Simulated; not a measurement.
# HgBr2: the band gap up the ladder of functionals

An exercise on one series of results from a longer session: the logs are not shown, and one member is left open.

The runs shown are made with an electronic-structure code. PAW datasets, plane waves. (Simulation; spin polarisation is off.)

### The cell

The cell was relaxed beforehand with r2SCAN+rVV10.

The symmetry is Cmc2_1 (No. 36, orthorhombic); conventional cell a = 4.409 Å, b = 6.858 Å, c = 12.515 Å, 31.54 Å³ an atom. Near Hg stand 2 Br at 2.50 Å; near Br stand 1 Hg at 2.50 Å.

Coordinates:

```xyz
6
Lattice="2.2045 -3.4292 0.0000 2.2045 3.4292 0.0000 0.0000 0.0000 12.5152" Properties=species:S:1:pos:R:3 pbc="T T T"
Hg    2.2045   -2.3186    6.2075
Hg    2.2045    2.3186   12.4651
Br    2.2045    2.6619    4.5603
Br    2.2045   -2.6619   10.8179
Br    2.2045    0.4395    1.5972
Br    2.2045   -0.4395    7.8548
```

The first run:

input.yaml

```yaml
crystal:
  lattice:
    - [2.2045069256, -3.4292334057, 0.0]
    - [2.2045069256, 3.4292334057, 0.0]
    - [0.0, 0.0, 12.5152040388]
  atoms:
    - { symbol: Hg, position: [0.8380692734, 0.1619307266, 0.4959976141] }
    - { symbol: Hg, position: [0.1619307266, 0.8380692734, 0.9959976141] }
    - { symbol: Br, position: [0.1118762998, 0.8881237002, 0.364380784] }
    - { symbol: Br, position: [0.8881237002, 0.1118762998, 0.864380784] }
    - { symbol: Br, position: [0.435923718, 0.564076282, 0.1276216019] }
    - { symbol: Br, position: [0.564076282, 0.435923718, 0.6276216019] }
kpoints:
  mp_grid: { grid: [8, 8, 2] }
  band_path:
    path:
      - [[0.0, 0.0, 0.0], [0.5, -0.5, 1.285224398379e-18], [0.6466836981908, -0.3533163018092, 1.285224398379e-18]]
      - [[0.3533163018092, 0.3533163018092, 1.42909477176e-32], [0.0, 0.0, 0.0], [8.837499890125e-36, -1.140649273875e-35, -0.5], [0.3533163018092, 0.3533163018092, -0.5]]
      - [[0.6466836981908, -0.3533163018092, -0.5], [0.5, -0.5, -0.5], [0.5, -0.5, 1.285224398379e-18]]
      - [[0.0, 0.0, 0.0], [0.5, -8.740683522687e-18, 6.426121991894e-19], [0.5, -8.692116735848e-18, -0.5], [8.837499890125e-36, -1.140649273875e-35, -0.5], [0.5, -0.5, -0.5]]
    npoints: 10
hamiltonian:
  xc: pbe
scf:
  occupations: { method: fermi_dirac, width: 0.02 }
  n_extra_bands: 5
output:
  forces: true
  stress: true
  eigenvalues: true
```

Started as:

```bash
$ dft run input.yaml --threads 2 --pin off --max-ram 18432MiB --backend cpu --events-out ev --progress --plain --runs-dir out
```

Steps of the session up to this table: Band structure with PBE; r2SCAN at the same geometry; HSE06; PBE+SOC at the same geometry; Single point with PBE0; LDA at the same geometry; Single point with DDH-PBE0; Hartree-Fock.

One of the session's tables, all rows but one given; the rest of the session is left out.

| level | gap (eV) |
| --- | --- |
| PBE | ? |
| r2SCAN | 2.62 |
| HSE06 | 3.31 |
| PBE+SOC | 2.15 |
| PBE0 | 4.01 |
| LDA | 1.98 |
| DDH-PBE0 | 3.83 |
| Hartree-Fock | 9.93 |

Q: Estimate the row for PBE from the others.

As computed: gap (eV): 2.20. In the column «gap (eV)» it lies between PBE+SOC (2.15) and r2SCAN (2.62).

Meshes: PBE 8×8×2, r2SCAN 8×8×2, HSE06 4×4×2, PBE+SOC 8×8×2, PBE0 4×4×2, LDA 8×8×2, DDH-PBE0 4×4×2, Hartree-Fock 4×4×2

Against HSE06, PBE is short by 1.11 eV, at 66 % of it, and r2SCAN 79 %. PBE0 lies 0.70 eV above HSE06, which differs from it by screening the long-range exchange. The levels disagree on whether the gap is direct.

Caveats from the session: Warnings in the runs' records: stress exchange threshold loose, stress scf threshold loose.

Cost: 8 timed runs behind this (inputs of 6 atoms) took 12 s to 2.2 min of wall time each (median 32 s), on 2 threads of AMD EPYC 7R13 (Zen 3), plus one NVIDIA H100 GPU for 5 of the runs. Of these: LDA single point, 12 s on 2 threads; PBE band structure, 20 s on 2 threads; r2SCAN single point, 23 s on 2 threads; PBE0 single point, 40 s on one NVIDIA H100 GPU, with 2 threads; HSE06 single point, 57 s on one NVIDIA H100 GPU, with 2 threads. Each time covers all that its run computed. The hosts were shared, so the times are rough. The program was a development build.
